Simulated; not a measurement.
# TiO: projected density of states with LDA+U

Crystal: TiO.

```
CELL_PARAMETERS angstrom
3.03100 0.00000 0.00000
-1.51550 2.62492 0.00000
0.00000 0.00000 3.23770
ATOMIC_POSITIONS crystal
Ti 0.66667 0.33333 0.00000
O 0.00000 0.00000 0.50000
```

* Program: an electronic-structure code
* Task: projected density of states
* Functional: LDA
* Potentials or basis: built-in PAW
* Cutoff: 420 eV
* Density cutoff: 1680 eV
* k mesh: 10 × 10 × 8
* Occupations: tetrahedron
* Spin: no spin polarisation
* Hubbard terms: Ti d U = 3.5 eV
* Driver: chain
* Hubbard projectors: ortho-atomic (the default)
* Double counting: fll (the default)

```yaml
Pressure: -41.7 GPa
Band_gap_on_the_k_mesh: 0.18 eV, direct
```

Stress tensor (GPa, compression positive):
```
-33.98   0.00   0.00
  0.00 -33.98   0.00
  0.00   0.00 -57.14
```

Levels at points of the mesh, in eV from the valence-band top:
| k point | band 6 | band 7 | band 8 | band 9 | band 10 | band 11 | band 12 | band 13 |
| --- | --- | --- | --- | --- | --- | --- | --- | --- |
| (0.00, 0.00, 0.00) | -4.38 | -3.69 | -3.69 | -2.45 | 0.44 | 1.08 | 1.08 | 2.27 |
| (0.00, 0.00, -0.50) | -7.40 | -3.38 | -3.38 | 0.00 | 0.18 | 0.18 | 2.30 | 2.30 |
| (0.00, -0.50, 0.00) | -6.74 | -4.74 | -3.74 | -1.56 | 1.43 | 1.93 | 2.21 | 2.50 |
| (0.00, -0.50, -0.50) | -6.00 | -5.85 | -4.26 | -0.74 | 1.64 | 1.75 | 2.18 | 3.04 |

States per cell in windows of 1 eV (zero at the valence-band top; states under -8 eV left out):
```
from (eV)  total  Ti 3d  O 2p  Ti 4s  O 2s  Ti 3s
     -8.0   0.03   0.00  0.02   0.01  0.00   0.00
     -7.0   0.98   0.12  0.70   0.13  0.01   0.01
     -6.0   1.95   0.26  1.53   0.10  0.01   0.01
     -5.0   1.96   0.24  1.66   0.02  0.00   0.00
     -4.0   1.08   0.11  0.95   0.00  0.00   0.00
     -3.0   0.01   0.01  0.00   0.00  0.00   0.00
     -2.0   0.51   0.44  0.02   0.03  0.00   0.00
     -1.0   1.48   1.29  0.08   0.06  0.00   0.00
      0.0   1.29   1.15  0.09   0.02  0.02   0.00
      1.0   3.54   3.17  0.17   0.07  0.09   0.00
      2.0   3.19   2.72  0.34   0.07  0.03   0.00
      3.0   0.44   0.19  0.08   0.12  0.02   0.00
      4.0   0.45   0.05  0.07   0.21  0.01   0.00
      5.0   0.78   0.07  0.09   0.35  0.01   0.01
      6.0   0.33   0.02  0.01   0.07  0.00   0.00
      7.0   0.10   0.00  0.00   0.00  0.00   0.00
```

Eigenvalues of the final occupation matrices:
```
  site  spin  trace               eigenvalues
site 1     1   1.29  0.11 0.11 0.33 0.33 0.41
```

It took 5.7 s on 2 threads of Arm Neoverse V1, on a shared host, peak memory 0.43 GiB.

Caveat: the pressure on the cell as given is tens of GPa; the pressure holds a Pulay correction of +0.7 GPa for the finite cutoff; with tetrahedron occupations forces and stress needn't match the slope of the energy. A k mesh can miss the band edges.
